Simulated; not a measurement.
# Ir, relaxed

The start is Ir, a known structure type filled with other elements, at an estimated volume. Where does it settle when we relax cell and atoms, and what is it like there?

Method: DFT, PBE, spin-orbit coupling, plane waves, PAW.

**What was measured.**

Iridium (fcc metal, Fm-3m): electronic spectra and dielectric response

Iridium is a face-centred cubic metal held together largely by a broad, partly filled 5d band that crosses the Fermi level, so its low-energy optical response joins free-carrier and interband parts. Reflectivity of a sputtered polycrystalline film on oxidised silicon at room temperature, analysed by Kramers–Kronig transformation and Drude–Lorentz fitting, gives a bound-charge dielectric constant at zero frequency of 48 ± 10 [3]. This excludes the Drude term and corresponds to the interband part of a calculated response. Because the crystal is cubic, the film gives the same optical information as a single crystal [3]. The interband absorption peaks include those at 1.0, 1.9, 3.1 and 4.2 eV; they are assigned to transitions from occupied to empty 5d bands with the help of a calculated density of states [3].

Valence-band photoemission on iridium powder places the d-band centre at −3.99 eV relative to the Fermi level [4]. The spectrum samples occupied states only, so a centre taken over the whole d band would lie higher.

The empty 5d states appear at the L₃ edge. The fitted white-line maximum of a powder at room temperature is at 11218.1 ± 0.1 eV [1], while the first derivative for a metal foil gives a threshold of 11215.8 eV [2]. The two mark different points of the edge and need not coincide.

For the metallic component of the 4f₇/₂ and 4f₅/₂ core levels, photoemission gives about 61.0 and 64.0 eV in an anodised Ir(Ni) film on glassy carbon [5], and 60.8 and 63.8 eV in a partly oxidised film grown by atomic layer deposition on NiO/Ni/ZrO₂/n-Si [6]. The spin-orbit splitting is 3.0 eV in both.

Sources

[1] "Spin-Orbit Coupling in Iridium-Based 5d Compounds Probed by X-ray Absorption Spectroscopy" (2012, arXiv:1205.6540)
[2] "Iridium Single Atoms to Nanoparticles: Nurturing the Local Synergy with Cobalt‐Oxide Supported Palladium Nanoparticles for Oxygen Reduction Reaction" (2024, doi:10.1002/advs.202404076)
[3] "Dielectric constants of Ir, Ru, Pt, and IrO2: Contributions from bound charges" (2006, arXiv:cond-mat/0607027)
[4] "Sub-10-nm-sized Au@AuxIr1−x metal-core/alloy-shell nanoparticles as highly durable catalysts for acidic water splitting" (2024, doi:10.1093/nsr/nwae056)
[5] "Oxygen Evolution Reaction at IrO2/Ir(Ni) Film Electrodes Prepared by Galvanic Replacement and Anodization: Effect of Precursor Ni Film Thickness" (2019, doi:10.3390/molecules24112095)
[6] "Atomically dispersed iridium catalysts on silicon photoanode for efficient photoelectrochemical water splitting" (2023, doi:10.1038/s41467-023-36335-0)

The values used for the comparison:

“Phase stability and electronic structure of iridium metal at the megabar range”, 2019, pmc:6586894 reports, for a powder of Ir: lattice constant a 3.837 ± 0.001 Å.

How close the calculation comes is told below.

### 1 The cell

The structure is cubic, space group Fm-3m (No. 225). Conventional cell: a = 3.850 Å, b = 3.850 Å, c = 3.850 Å, α = 90.00°, β = 90.00°, γ = 90.00°. Ir (site symmetry m-3m) has 12 Ir at 2.72 Å as nearest neighbours.

Symmetry-reduced, conventional setting; the input below types the cell that was run:

```cif
data_structure
_symmetry_space_group_name_H-M 'Fm-3m'
_symmetry_Int_Tables_number 225
_cell_length_a 3.8497
_cell_length_b 3.8497
_cell_length_c 3.8497
_cell_angle_alpha 90.000
_cell_angle_beta 90.000
_cell_angle_gamma 90.000
_cell_volume 57.05
loop_
_atom_site_label
_atom_site_type_symbol
_atom_site_symmetry_multiplicity
_atom_site_Wyckoff_symbol
_atom_site_fract_x
_atom_site_fract_y
_atom_site_fract_z
_atom_site_occupancy
Ir1 Ir 4 a 0.00000 0.00000 0.00000 1
```

It starts from an earlier solution of the starting cell (checkpoint.read).

### 2 The walk to rest

input.yaml

```yaml
crystal:
  lattice:
    - [0.0, 1.924862, 1.924862]
    - [1.924862, 0.0, 1.924862]
    - [1.924862, 1.924862, 0.0]
  atoms:
    - { symbol: Ir, position: [0.0, 0.0, 0.0], spin: 1, spin_axis: [0.70711, 0.70711, 0.0] }
  symmetry: { tolerance: 0.0003 }
kpoints:
  mp_grid: { grid: [11, 11, 11], shift: [0, 0, 0] }
magnetization:
  noncollinear: true
  spin_orbit: true
scf:
  occupations: { method: fermi_dirac }
  lower_state_search: "off"
hamiltonian:
  pseudopotentials: { kind: paw_fr }
  xc: pbe
basis:
  ecutwfc: 420
  fft_grid_basis: typed
relax:
  max_steps: 80
  cell: { p_target: 0.0 }
  f_tol: 0.03
output:
  forces: true
  stress: true
  eigenvalues: true
  bader: true
  populations: true
  elf: true
  write_potential: true
  volumetric_format: npy
  dos:
    e_range: [-12, 8]
    de: 0.05
    projected: { site_lists: { Ir: [Ir] } }
    method: { smearing: { sigma: 0.1, scheme: gaussian } }
  write_density: true
checkpoint:
  read: saved_state
```

Launch:

```sh
dft run input.yaml --threads 2 --pin off --max-ram 3584MiB --backend cpu --events-out ev --progress --plain --runs-dir out
```

Log, shortened:

```text
Warning: checkpoint.read: basis.xc_grid differs: saved 1, current 2 (points along each axis for each point of the dense box; where the key is left out runs that use forces, runs that use the stress, dielectric runs by a finite field, finite-displacement phonons, runs of [...]
Warning: RAYON_NUM_THREADS=2 ignored (pool sized by the plan → 2); use --threads N
[...]
Pseudopotentials: kind: paw_fr
Pseudopotential: Ir, paw_fr, valence charge 17, recommended cutoff 420 eV (normal), Ir.paw#standard-fr
Functional definition: PBE
[...]
Crystal: 1 atoms, lattice volume = 14.264 Å³
Basis set: ecut = 420 eV, 283 PW (Γ), exchange–correlation on 40×40×40 points (8 copies of the dense FFT grid, shifted against one another)
Bands: 26, of which v1, the nominal top of the filled ones, is band 17 counted from 1 (16 counted from 0)
Symmetry: 4 space group operations + 4 with time reversal
Magnetic group: BNS 71.536 (UNI 634), of the structure as read, at distance tolerance 7.3e-4 Å
k-points: 216 of 1331 (time reversal used)
Projection manifold: j_resolved (fully-relativistic pseudo-atomic orbitals)
[...]
Starting moments: Σ|m| = 1 μB on 1 of 1 site; this step starts from the density that it was given
[...]
SCF iter   1: F=—  HF=-11967.141265 eV  |F-HF|=—  |Δ(HF+E_count)|=         —  Δρ=8.58e-3  dr2=9.25e-4  dr2_m=4.81e-3  ethr=5.13e-6  |M|=1.34e-3 ∫|m|=3.82e-3 μB  |m|>n=0.0e0 m-floor=0.0e0 τ_xc=5.6e-7 mc-row=0.0e0  β_m=0.30  ⟨swp⟩=2.0  Hψ=36116  notcnv=0
[...]
spin-set hold released at iteration 7 (site moments contracting): the magnetisation degrees of freedom join the quasi-Newton model from the next iteration; the mixer history was flushed
[...]
WARN: the starting moments were not kept: the SCF closed with an absolute magnetisation of 8.6e-7 μB, where they sum to 1 μB in size (1 site). That is at most 0.1 of that sum. Measured as dr2_m measures the in/out step, that magnetisation stands 3.5e-13 eV from none, at or under the [...]
relax step   1: F+E_penalty+E_count = -11967.17246862 eV  Δ(F+E_penalty+E_count) = +0.000e0 eV  max|allowed force component| = 0.000e0 eV/Å  Δτ_max = 0.0000 Å  P = +7.352 GPa  Ω = 14.264 Å³  (13 SCF iters, accepted)
[...]
relax step   2: F+E_penalty+E_count = -11967.16021806 eV  Δ(F+E_penalty+E_count) = +1.225e-2 eV  max|allowed force component| = 0.000e0 eV/Å  Δτ_max = 0.0000 Å  P = -10.896 GPa  Ω = 15.086 Å³  energy of the carried Pulay correction = -4.442e-4 eV  (7 SCF iters, rejected (line search))
[...]
```

### 3 The log goes on

The log, continued, shortened:

```text
Projection manifold: j_resolved (fully-relativistic pseudo-atomic orbitals)
[...]
SCF iter   1: F=—  HF=-11967.178873 eV  |F-HF|=—  |Δ(HF+E_count)|=         —  Δρ=1.70e-3  dr2=2.96e-4  dr2_m=1.08e-4  ethr=2.48e-6  |M|=1.19e-2 ∫|m|=1.19e-2 μB  |m|>n=0.0e0 m-floor=0.0e0 τ_xc=9.6e-9 mc-row=0.0e0  β_m=0.30  ⟨swp⟩=2.0  Hψ=27276  notcnv=0
[...]
relax step   3: F+E_penalty+E_count = -11967.17894577 eV  Δ(F+E_penalty+E_count) = -6.477e-3 eV  max|allowed force component| = 0.000e0 eV/Å  Δτ_max = 0.0000 Å  P = -0.518 GPa  Ω = 14.584 Å³  energy of the carried Pulay correction = -1.760e-4 eV  (7 SCF iters, accepted)
[...]
relax step   4: F+E_penalty+E_count = -11967.17899384 eV  Δ(F+E_penalty+E_count) = -4.807e-5 eV  max|allowed force component| = 0.000e0 eV/Å  Δτ_max = 0.0000 Å  P = -0.022 GPa  Ω = 14.562 Å³  energy of the carried Pulay correction = -1.643e-4 eV  (6 SCF iters, accepted)
[...]
        0.000000       0.000000      -0.043943
  P = ⅓ Tr σ = -0.0439 GPa (-0.439 kbar)
--- Band table (eV; the first three rows and the last of 216) ---
[... band rows left out ...]
[...]
--- Relaxed structure (4 steps of the walk, 3 accepted, 1 SCFs on fresh bases) ---
  F+E_penalty+E_count = -11967.17915834 eV   max|allowed force component| = 0.000e0 eV/Å   (the final SCF, on the basis selected at the relaxed cell)
  cell:  # Å, volume = 14.5623 Å³
    - [6.688248057610995e-10, 1.9382076300367674, 1.9382076259583874]
    - [1.9382076300367674, 6.688248057610995e-10, 1.9382076259583874]
    - [1.9382076307055922, 1.9382076307055922, -3.0572232197373547e-34]
  atoms:
    - { symbol: Ir, position: [0.0, 0.0, 0.0] }
--- Löwdin populations: 1 site ---
  site symbol       q [e]
     0     Ir     16.7887
  spilling = 0.012431 (of n_electrons = 17.000000)
--- Bader charges: 1 site ---
  site symbol  charge [e]  shift [e]  m_x [muB]  m_y [muB]  m_z [muB]
     0     Ir      0.0000     0.0000     0.0000     0.0000     0.0000
  estimated error of the sums over rays = 6.2e-7 e
```

Run time: 58 s. Hardware: 2 threads of an Arm CPU, shared host; peak memory 0.48 GiB.

Step by step:

```
step  energy from step 1 (eV/cell)  largest force component (eV/Å)  pressure (GPa)  volume (Å³)
   1                        0.0000                          0.0000            7.35        14.26
  2x                        0.0123                          0.0000          -10.90        15.09
   3                       -0.0065                          0.0000           -0.52        14.58
   4                       -0.0065                          0.0000           -0.02        14.56
   5                       -0.0067                          0.0000           -0.04        14.56
```

Step 1 is the start. Step 5 repeats the geometry before on a plane-wave basis chosen anew for that cell, so the energy can jump there without any move; the table keeps such jumps. 1 step was tried and not accepted (marked x).

| input's cell | before | after | change |
| --- | --- | --- | --- |
| a (Å) | 2.722 | 2.741 | +0.7 % |
| b (Å) | 2.722 | 2.741 | +0.7 % |
| c (Å) | 2.722 | 2.741 | +0.7 % |
| volume (Å³/atom) | 14.26 | 14.56 | +2.1 % |

### 4 Total and projected density of states

Counts of states in windows (eV from the Fermi level; Gaussian smearing of 0.1 eV), total and projected:

```
from    to  total  Ir s  Ir d
-8.0  -7.0   0.59  0.24  0.35
-7.0  -6.0   1.24  0.18  1.05
-6.0  -5.0   1.04  0.04  0.98
-5.0  -4.0   1.40  0.07  1.29
-4.0  -3.0   1.28  0.07  1.15
-3.0  -2.0   1.05  0.05  0.96
-2.0  -1.0   1.25  0.05  1.15
-1.0   0.0   0.89  0.03  0.84
 0.0   1.0   1.24  0.03  1.19
 1.0   2.0   0.47  0.03  0.42
 2.0   3.0   0.34  0.09  0.21
 3.0   4.0   0.30  0.10  0.11
 4.0   5.0   0.25  0.10  0.06
```

### 5 Charges

By element, from the tables in the log (a charge is positive for electrons lost): Löwdin charges also hold the electrons that the projection spills.

```
element  atoms  Bader charge (e)  Bader volume (Å³)  Löwdin charge (e)
     Ir      1              0.00               14.6              +0.21
```

The Löwdin projection spills 1.2 % of the electrons and depends on the orbitals chosen; where it disagrees with Bader's partition, neither is an observable.

### 6 Fields in real space

Maps in the plane spanned by a and b at height 0.000 along c (axes of the input's cell), one cell: a runs left to right (8 points from zero), b bottom to top (8 points), 60° apart. Inside the augmentation spheres the fields are the smooth ones. The potential's zero is the program's own.

Valence density. Ten steps from '0' (0.33 e/Å³) to '9' (8.93 e/Å³), finer at the low end (step k begins (100^(k/10) - 1)/99 of the way up):
```
99851158
78751015
35531001
11111111
31001355
75101578
98511589
99731379
```

Electrostatic energy of an electron. Ten even steps from '0' (-59.70 eV) to '9' (24.60 eV):
```
11379973
43479997
87789999
99999999
89999877
47999743
13799731
01489841
```

Atoms within 0.2 Å of the plane, in fractions of a and b: Ir at (0.00, 0.00).

### 7 Outcome

| quantity | value |
| --- | --- |
| moves | 2 |
| energy gained | 6.5 meV/atom |
| largest move | 0.00 Å |
| space group (0.01 Å), before / after | Fm-3m / Fm-3m |
| cell | a = 2.741 Å, b = 2.741 Å, c = 2.741 Å, α = 60.00°, β = 60.00°, γ = 60.00° |
| volume | 14.56 Å³/atom (+2.1 %) |
| pressure at the end | -0.04 GPa |
| character | metal |
| density of states, mean within 0.25 eV of the Fermi level | 1.4 per eV per cell |
| moments | none |

The volume grew by 2.1 %, and the atoms end where they began within the cell; the energy fell by 6.5 meV per atom. Bands cross the Fermi level: a metal; within 0.25 eV of the Fermi level the density of states averages 1.4 per eV per cell, mostly Ir d (95 %). The state carries no moments.

Against the measured lattice constant a of Ir, 3.837 Å (powder; “Phase stability and electronic structure of iridium metal at the megabar range”, 2019, pmc:6586894), the calculated 3.876 Å is off by +1.0 %. 2 values of this kind are on record in papers (3.837 to 3.838 Å); this one was drawn at random among those near their median, those with a stated uncertainty first. The calculation has no thermal expansion or zero-point motion, which count for tenths of a per cent.
